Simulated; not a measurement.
## Stress against strain in Bi₂Te₃

```xyz
5
Lattice="2.2085 1.2751 9.9467 -2.2085 1.2751 9.9467 0.0000 -2.5502 9.9467" Properties=species:S:1:pos:R:3 pbc="T T T"
Bi    0.0000    0.0000   24.2301
Bi    0.0000    0.0000   11.9957
Te    0.0000    0.0000   18.2322
Te    0.0000    0.0000    5.9680
Te    0.0000    0.0000    0.0000
```

Atoms are numbered in the order listed.

The geometry is COD entry 9012858, unchecked; take it as a test cell.

Spin–orbit coupling is left out, though it moves levels of the heavy atoms by tenths of an eV or more.

These are results of an electronic-structure code, DFT, PBE, all-electron LAPW, scalar-relativistic, not measurements.

The runs use a Γ-centred 8×8×8 k mesh, Fermi–Dirac smearing of 0.08 eV, basis error target 1 meV/atom, no spin polarisation.

The strain is applied along the Cartesian axes of the cell as listed (the other components stay zero). Fractional coordinates are held (clamped ions).

σ is the change of stress from the unstrained cell, whose pressure is 1.69 GPa (positive in compression); in σ tension is positive, so slopes are stress–strain coefficients at that pressure. In a metal the k mesh adds noise.

Only quantities that a quadratic follows smoothly over the whole series are listed; rougher ones are left out.

| εzz | σzz (GPa) | σxx (GPa) |
| --- | --- | --- |
| -0.0300 | -2.15 | -1.55 |
| -0.0200 | -1.41 | -1.00 |
| -0.0100 | -0.70 | -0.48 |
| 0.0000 | 0.00 | 0.00 |
| 0.0100 | 0.67 | 0.45 |
| 0.0300 | 1.94 | 1.27 |

Question: Fit the series and read off the stiffness at zero strain.

Answer: Least-squares fits y = p0 + p1 x + p2 x² to the rows give σzz (GPa): p1 = 68.2, p2 = -110; σxx (GPa): p1 = 46.9, p2 = -160. So C33 = 68 GPa and C13 = 47 GPa, for these axes.

Question: One run, at εzz = 0.0200, is withheld. Predict its row.

Answer: The fits give 1.32, 0.88; the run gave 1.32, 0.88.

Run times: 7 timed runs behind this (inputs of 5 atoms) took 78 s to 4.1 min of wall time each (median 2 min), on 2 threads of various Arm Neoverse and Intel Xeon processors. Launch command: `dft run input.yaml --threads 2 --pin off --max-ram 6144MiB --backend cpu --events-out ev --progress --plain --runs-dir out`. The hosts were shared with other jobs. The program was a development build.
